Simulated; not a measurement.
# GdNi (Cmcm): single point with PBE

Aim: the single point of GdNi with PBE.

Everything below comes from runs of the program. Logs are shortened: lines on timing, memory, paths and dates and some standing lists are left out, and cuts for length are marked.

### Step 1. Starting point

The structure is orthorhombic, space group Cmcm (No. 63). Conventional cell: a = 3.778 Å, b = 10.365 Å, c = 4.221 Å, α = 90.00°, β = 90.00°, γ = 90.00°. Around Gd (site symmetry m2m) lie 7 Ni at 2.90 to 2.99 Å. Ni (site symmetry m2m) is surrounded by 2 Ni at 2.58 Å and 6 Gd at 2.90 to 2.92 Å.

### Step 2. Single point, PBE, collinear spin, ferromagnetic start

input.yaml

```yaml
crystal:
  lattice:
    - [1.889, -5.1825, 0.0]
    - [1.889, 5.1825, 0.0]
    - [0.0, 0.0, 4.221]
  atoms:
    - { symbol: Gd, position: [0.14, 0.86, 0.75], spin: 8.5 }
    - { symbol: Gd, position: [0.86, 0.14, 0.25], spin: 8.5 }
    - { symbol: Ni, position: [0.428, 0.572, 0.75], spin: 2.5 }
    - { symbol: Ni, position: [0.572, 0.428, 0.25], spin: 2.5 }
hamiltonian:
  xc: pbe
  pseudopotentials: { kind: paw }
magnetization:
  spin_polarized: true
kpoints:
  mp_grid: { grid: [8, 8, 6] }
scf:
  occupations: { method: fermi_dirac, width: 0.05 }
output:
  forces: true
  stress: true
  eigenvalues: true
```

Potentials or basis: built-in PAW.

Launch:

```console
> dft run input.yaml --threads 2 --pin off --max-ram 5120MiB --backend cpu --events-out ev --progress --plain --runs-dir out
```

Standard output:

```text
Warning: where an SCF of this run starts from atoms to list the orders of its open shells, Gd (sites 0, 1, from 0) starts with 6.64 μB on its 4f shell and 0.64 μB on its 5d shell, in the place of the 8.50 μB that the deck gives it: its open shells can hold no more by Hund's first rule. To start from spheres of the given moment, type scf.initial_density.shell_occupations: []
Warning: where an SCF of this run starts from atoms to list the orders of its open shells, Ni (sites 2, 3, from 0) starts with 2.00 μB on its 3d shell, in the place of the 2.50 μB that the deck gives it: its open shells can hold no more by Hund's first rule. To start from spheres of the given moment, type scf.initial_density.shell_occupations: []
Warning: RAYON_NUM_THREADS=2 ignored (pool sized by the plan → 2); use --threads N
Engine: dft, aarch64-unknown-linux-gnu
Pseudopotentials: kind: paw
Pseudopotential: Gd, paw, valence charge 18, recommended cutoff 420 eV (normal), Gd.paw
Pseudopotential: Ni, paw, valence charge 18, recommended cutoff 420 eV (normal), Ni.paw
Functional definition: PBE
  parameter kappa = 0.804
  parameter beta = 0.06672455060314922
  exchange = pbe_x(kappa = kappa, mu = beta*pi^2/3)
  correlation = pbe_c(beta = beta)
Crystal: 4 atoms, lattice volume = 82.645 Å³
Basis set: ecut = 420 eV, 1637 PW (Γ), exchange–correlation on 80×80×60 points (8 copies of the dense FFT grid, shifted against one another)
Bands: 57, of which v1, the nominal top of the filled ones, is band 36 counted from 1 (35 counted from 0)
Symmetry: 8 space group operations
Space group: Cmcm (ITA 63), of the structure as read, at distance tolerance 4.4e-5 Å
Magnetic group: BNS 63.457 (UNI 555), of the structure as read, at distance tolerance 4.4e-5 Å
k-points: 84 of 384
Non-local potential: Gd, projectors of the file, l = 0: 3, l = 1: 2, l = 2: 2, l = 3: 3
Non-local potential: Ni, projectors of the file, l = 0: 3, l = 1: 2, l = 2: 3, l = 3: 1
PAW form: soft (Blöchl's): semilocal exchange-correlation on the pseudo side does not see the compensation charge
PAW one-centre angular grid: Gd, 590 points (default); XC on 64 Gauss nodes
PAW one-centre angular grid: Ni, 590 points (default); XC on 64 Gauss nodes
Initial density: superposition of atomic densities (chi_scale 0.1, normalization cell)
Starting moments: Σ|m| = 22 μB on 4 of 4 sites
Initial wavefunctions: pseudopotential atomic-orbital guess
Functional: x = pbe(κ = 0.804, μ = 0.2195149727645171), c = pbe(β = 0.06672455060314922)
SCF iter   1: F=—  HF=-30343.048285 eV  |F-HF|=—  |Δ(HF+E_count)|=         —  Δρ=1.37e-1 (↑1.19e-1 ↓1.37e-1)  dr2=2.66e0  dr2_m=1.22e1  M=14.766 μB ∫|m|=14.766 μB  β_m=0.30  ethr=3.10e-3  ⟨swp⟩=5.9  Hψ=32639  notcnv=0  defer=24
Mixer restart at iter 1: flushing history
preconditioner: auto → Kerker (q_TF=auto, 2.666 Å⁻¹)  [metal: Δε(μ)=0.012 eV  Ē_g=10.349 eV  σ=0.050 eV  W_gap=0.06  n_scr=26 (ndim 8)  ℏωp=29.5 eV  f_vac=0.000  D(μ)=3.27/eV (n_scr^D=26)]
spin=Collinear: Kerker preconditioning applied to the charge; magnetization (m = ρ↑ − ρ↓) channel mixes plain (no charge-response kernel on spin).
SCF iter   2: F=—  HF=-30343.946839 eV  |F-HF|=—  |Δ(HF+E_count)|=   8.99e-1  Δρ=1.14e-1 (↑8.17e-2 ↓1.14e-1)  dr2=2.92e0  dr2_m=7.09e0  M=14.627 μB ∫|m|=14.627 μB  β_m=0.65  ethr=3.10e-3  ⟨swp⟩=2.1  Hψ=13482  notcnv=0  defer=1007
SCF iter   3: F=—  HF=-30346.381030 eV  |F-HF|=—  |Δ(HF+E_count)|=    2.43e0  Δρ=4.66e-2 (↑4.36e-2 ↓4.66e-2)  dr2=3.13e0  dr2_m=4.98e-3  M=14.392 μB ∫|m|=14.517 μB  β_m=0.52  ethr=3.10e-3  ⟨swp⟩=4.1  Hψ=21611  notcnv=0  defer=995
SCF iter   4: F=—  HF=-30345.661607 eV  |F-HF|=—  |Δ(HF+E_count)|=   7.19e-1  Δρ=1.60e-2 (↑1.60e-2 ↓1.01e-2)  dr2=9.42e-1  dr2_m=1.68e-2  M=14.393 μB ∫|m|=14.502 μB  β_m=0.54  ethr=3.10e-3  ⟨swp⟩=2.9  Hψ=20410  notcnv=0  defer=999
SCF iter   5: F=—  HF=-30345.523971 eV  |F-HF|=—  |Δ(HF+E_count)|=   1.38e-1  Δρ=5.11e-3 (↑5.11e-3 ↓3.61e-3)  dr2=6.95e-2  dr2_m=2.99e-3  M=14.424 μB ∫|m|=14.551 μB  β_m=0.54  ethr=1.31e-3  ⟨swp⟩=2.1  Hψ=13532  notcnv=0  defer=943
SCF iter   6: F=—  HF=-30345.517417 eV  |F-HF|=—  |Δ(HF+E_count)|=   6.55e-3  Δρ=7.36e-3 (↑7.36e-3 ↓4.78e-3)  dr2=7.07e-2  dr2_m=1.51e-3  M=14.439 μB ∫|m|=14.595 μB  β_m=0.77  ethr=9.66e-5  ⟨swp⟩=2.8  Hψ=17137  notcnv=0  defer=943
SCF iter   7: F=—  HF=-30345.540305 eV  |F-HF|=—  |Δ(HF+E_count)|=   2.29e-2  Δρ=4.54e-3 (↑4.06e-3 ↓4.54e-3)  dr2=4.23e-2  dr2_m=1.74e-4  M=14.439 μB ∫|m|=14.617 μB  β_m=0.88  ethr=9.66e-5  ⟨swp⟩=2.3  Hψ=12673  notcnv=0  defer=943
SCF iter   8: F=—  HF=-30345.543385 eV  |F-HF|=—  |Δ(HF+E_count)|=   3.08e-3  Δρ=4.64e-4 (↑4.64e-4 ↓4.21e-4)  dr2=5.66e-4  dr2_m=1.22e-5  M=14.439 μB ∫|m|=14.608 μB  β_m=0.94  ethr=5.88e-5  ⟨swp⟩=2.0  Hψ=14194  notcnv=0  defer=942
SCF iter   9: F=—  HF=-30345.543380 eV  |F-HF|=—  |Δ(HF+E_count)|=   5.41e-6  Δρ=8.84e-5 (↑6.48e-5 ↓8.84e-5)  dr2=9.90e-6  dr2_m=2.97e-6  M=14.439 μB ∫|m|=14.607 μB  β_m=0.97  ethr=7.87e-7  ⟨swp⟩=2.5  Hψ=15545  notcnv=0  defer=901
SCF iter  10: F=—  HF=-30345.543386 eV  |F-HF|=—  |Δ(HF+E_count)|=   6.15e-6  Δρ=2.37e-5 (↑1.85e-5 ↓2.37e-5)  dr2=1.80e-6  dr2_m=2.39e-8  M=14.439 μB ∫|m|=14.607 μB  β_m=0.99  ethr=1.38e-8  ⟨swp⟩=2.0  Hψ=14678  notcnv=0  defer=901
SCF iter  11: F=—  HF=-30345.543386 eV  |F-HF|=—  |Δ(HF+E_count)|=   4.82e-7  Δρ=1.57e-5 (↑1.03e-5 ↓1.57e-5)  dr2=6.95e-7  dr2_m=1.31e-8  M=14.439 μB ∫|m|=14.607 μB  β_m=0.99  ethr=2.50e-9  ⟨swp⟩=2.1  Hψ=13038  notcnv=0  defer=901
SCF iter  12: F=—  HF=-30345.543386 eV  |F-HF|=—  |Δ(HF+E_count)|=   1.35e-7  Δρ=1.43e-5 (↑1.16e-5 ↓1.43e-5)  dr2=3.91e-7  dr2_m=4.12e-9  M=14.439 μB ∫|m|=14.608 μB  β_m=0.83  ethr=9.66e-10  ⟨swp⟩=2.2  Hψ=13728  notcnv=0  defer=901
SCF iter  13: F=—  HF=-30345.543386 eV  |F-HF|=—  |Δ(HF+E_count)|=   6.26e-8  Δρ=2.76e-6 (↑2.76e-6 ↓1.28e-6)  dr2=1.17e-8  dr2_m=7.33e-10  M=14.439 μB ∫|m|=14.608 μB  β_m=0.87  ethr=5.43e-10  ⟨swp⟩=2.0  Hψ=11533  notcnv=0  defer=901
SCF iter  14: F=-30345.543386 eV  HF=-30345.543386 eV  |F-HF|=8.48e-10  |Δ(HF+E_count)|=  6.84e-10  Δρ=1.27e-6 (↑5.55e-7 ↓1.27e-6)  dr2=1.62e-9  dr2_m=1.72e-10  M=14.439 μB ∫|m|=14.608 μB  ethr=1.63e-11  ⟨swp⟩=10.1  Hψ=39796  notcnv=0
SCF 1 converged in 14 iterations: F = -30345.543386 eV  dr2 = 1.62e-9
SCF converged after 14 iterations
Magnetization: 14.4391 μB (43.2196 up, 28.7804 down)
Absolute magnetization: 14.6076 μB (∫|ρ↑−ρ↓|, with the PAW one-centre terms)
Spin contamination: 0.0582 ħ² per cell (⟨S²⟩ above its minimum at these occupations)
Per-site moments (μB) at R_I (Å): [(6.996059865364747, 1.1953108285825964), (6.996059865364748, 1.1953108285825964), (-0.03167165395108015, 1.0662902075010174), (-0.031671653951080556, 1.0662902075010174)]
Free energy (F): -30345.543386 eV
Harris-Foulkes:  -30345.543386 eV  (|F-HF|=8.48e-10)
Internal energy: -30345.516626 eV  (E = F + TS)
E sigma→0 (E₀):  -30345.530006 eV
Entropy (-TS):   -0.026760 eV (-6.690 meV/atom)
Fermi energy:    14.615141 eV
--- Per-component energies (eV) ---
  E_band       = -657.549867
  E_kinetic    = 1376.031453
  E_local      = -12521.063463  (includes V_loc(G=0)·N_el)
  E_nonlocal   = 1854.462382
  E_hartree    = 5314.218245
  E_xc         = -636.187468
  E_vxc        = -724.516028  (∫ρ·V_xc dr)
  E_paw        = -16164.724132  (= ΣΔE_a)
  E_vpaw       = -1270.897212  (= ΣTr[D̂ρ^β])
  E_aug_tail   = 0.001012  (compensation charges beyond the density's cutoff)
  E_ewald      = -9568.254655
  E_smearing   = -0.026760  (= −TS)
  E_closure    = 0.000000  (closes the sum)
  Σ components = -30345.543386   (vs F -30345.543386, Δ=0.00e0)
--- Forces (eV/Å), atoms counted from 1 ---
  atom   1  Gd     0.00000000     0.12144557     0.00000000
  atom   2  Gd     0.00000000    -0.12144557     0.00000000
  atom   3  Ni     0.00000000    -0.02191707     0.00000000
  atom   4  Ni     0.00000000     0.02191707     0.00000000
  max |Σ_I F_I| component: 1.04e-17 eV/Å
--- Stress (GPa, compression-positive) ---
        0.052077       0.000000       0.000000
        0.000000      -0.192411       0.000000
        0.000000       0.000000      -0.352911
  P = ⅓ Tr σ = -0.1644 GPa (-1.644 kbar)
--- Band table (eV; the first three rows and the last of 168) ---
  k-point 0 ↑: bands = ["-88.2829", "-88.2762", "-48.7144", "-48.7003", "-48.6793", "-48.6778", "-48.6707", "-48.6656", "-30.2420", "-30.1811", "-7.9401", "-7.7743", "-7.5822", "-7.4863", "-7.4775", "-7.4587", "8.2594", "10.1980", "10.2020", "10.2131", "10.2225", "10.2303", "10.2440", "10.2544", "10.2595", "10.2766", "10.2816", "10.2927", "10.2993", "10.3001", "10.3117", "11.3318", "11.7511", "12.0563", "12.1218", "12.4336", "12.8831", "13.1790", "13.2851", "13.2967", "13.3840", "13.5498", "15.4322", "15.5182", "15.5865", "16.4316", "16.6629", "16.9416", "17.7545", "18.1771", "19.0325", "19.4142", "19.8176", "21.8397", "23.9499", "24.2864", "24.6552"]
  k-point 1 ↑: bands = ["-88.2825", "-88.2767", "-48.7141", "-48.7019", "-48.6778", "-48.6773", "-48.6711", "-48.6660", "-30.2373", "-30.1845", "-7.9075", "-7.7794", "-7.5750", "-7.5225", "-7.4920", "-7.4889", "8.5842", "10.1967", "10.2010", "10.2108", "10.2231", "10.2375", "10.2426", "10.2529", "10.2626", "10.2743", "10.2931", "10.2965", "10.3000", "10.3022", "10.3071", "11.4083", "11.6695", "12.1769", "12.4760", "12.4880", "12.7791", "12.9911", "13.2570", "13.3776", "13.4520", "13.5404", "14.9958", "15.5183", "15.5880", "15.9954", "16.2780", "16.7572", "17.5665", "18.8973", "19.0193", "19.2956", "20.1228", "22.2707", "23.2706", "23.8634", "24.6847"]
  k-point 2 ↑: bands = ["-88.2812", "-88.2779", "-48.7127", "-48.7056", "-48.6760", "-48.6741", "-48.6724", "-48.6673", "-30.2247", "-30.1942", "-7.8203", "-7.7766", "-7.6237", "-7.5722", "-7.5560", "-7.5080", "9.4619", "10.1873", "10.2023", "10.2258", "10.2281", "10.2334", "10.2484", "10.2693", "10.2707", "10.2736", "10.2755", "10.2890", "10.2939", "10.3225", "10.3262", "11.4151", "11.6847", "12.3251", "12.5478", "12.6402", "12.7194", "12.8332", "13.1958", "13.4918", "13.5452", "13.9198", "14.0061", "15.3667", "15.4744", "15.6490", "15.8024", "16.1898", "17.7708", "18.8313", "19.3994", "19.6544", "20.7799", "22.2020", "22.5812", "23.2952", "24.7270"]
  k-point 83 ↓: bands = ["-88.3305", "-88.3305", "-48.7642", "-48.7642", "-48.7242", "-48.7242", "-48.7157", "-48.7157", "-27.1132", "-27.1132", "-5.7890", "-5.7890", "-5.2414", "-5.2414", "-5.1461", "-5.1461", "11.6156", "11.6156", "12.2915", "12.2915", "12.5210", "12.5210", "12.5726", "12.5726", "13.0496", "13.0496", "13.2652", "13.2652", "14.2877", "14.2877", "15.3852", "15.3852", "15.3928", "15.3928", "15.4684", "15.4684", "15.4694", "15.4694", "15.5434", "15.5434", "15.6186", "15.6186", "15.6203", "15.6203", "17.1647", "17.1647", "17.4535", "17.4535", "19.0528", "19.0528", "19.2105", "19.2105", "20.7757", "20.7757", "25.4277", "25.4277", "26.3942"]
```

Wall time 33 s (2 threads of Arm Neoverse V2, shared host); peak memory 0.84 GiB.

Results:

- Free energy: -30345.5434 eV
- Pressure: -0.2 GPa
- Largest force: 0.121 eV/Å
- Band gap on the k mesh: none (metal or under the smearing width)
- Net moment: 14.44 μB per cell
- Absolute moment: 14.61 μB per cell
- Site moments: Gd +7.00; Ni -0.03 μB

Forces on the atoms (eV/Å):
```
Gd   0.000  0.121  0.000
Gd   0.000 -0.121  0.000
Ni   0.000 -0.022  0.000
Ni   0.000  0.022  0.000
```

Stress tensor (GPa, compression positive):
```
 0.05  0.00  0.00
 0.00 -0.19  0.00
 0.00  0.00 -0.35
```

Levels at points of the mesh, in eV from the Fermi level:
Spin up:
```
              k point  band 41  band 42  band 43  band 44  band 45  band 46
   (0.00, 0.00, 0.00)    -1.23    -1.07     0.82     0.90     0.97     1.82
  (0.00, 0.00, -0.50)    -1.11    -1.11     0.30     0.30     0.94     0.94
  (0.00, -0.50, 0.00)    -1.11    -1.07    -0.51    -0.38     0.39     0.60
 (0.00, -0.50, -0.50)    -1.04    -1.04     0.13     0.13     0.54     0.54
 (-0.50, -0.50, 0.00)    -1.28    -1.18     0.30     0.81     0.95     1.98
(-0.50, -0.50, -0.50)    -1.31    -1.31    -0.38    -0.38     1.84     1.84
```
Spin down:
| k point | band 26 | band 27 | band 28 | band 29 | band 30 | band 31 | band 32 | band 33 |
| --- | --- | --- | --- | --- | --- | --- | --- | --- |
| (0.00, 0.00, 0.00) | -1.29 | -1.23 | -1.23 | 0.54 | 0.63 | 0.68 | 0.76 | 0.83 |
| (0.00, 0.00, -0.50) | -1.35 | -1.12 | -1.12 | 0.40 | 0.40 | 0.74 | 0.74 | 0.84 |
| (0.00, -0.50, 0.00) | -1.20 | -1.17 | -1.15 | -0.27 | 0.05 | 0.14 | 0.51 | 0.76 |
| (0.00, -0.50, -0.50) | -1.33 | -1.03 | -1.03 | 0.34 | 0.34 | 0.60 | 0.60 | 0.82 |
| (-0.50, -0.50, 0.00) | -1.35 | -1.32 | -1.25 | 0.48 | 0.55 | 0.62 | 0.75 | 0.76 |
| (-0.50, -0.50, -0.50) | -1.57 | -1.35 | -1.35 | -0.33 | -0.33 | 0.77 | 0.77 | 0.78 |

Caveat: spin-orbit coupling is left out, which moves the levels of the heavy elements; without U or exact exchange the f levels are misplaced, which can close gaps and shift moments and volumes.
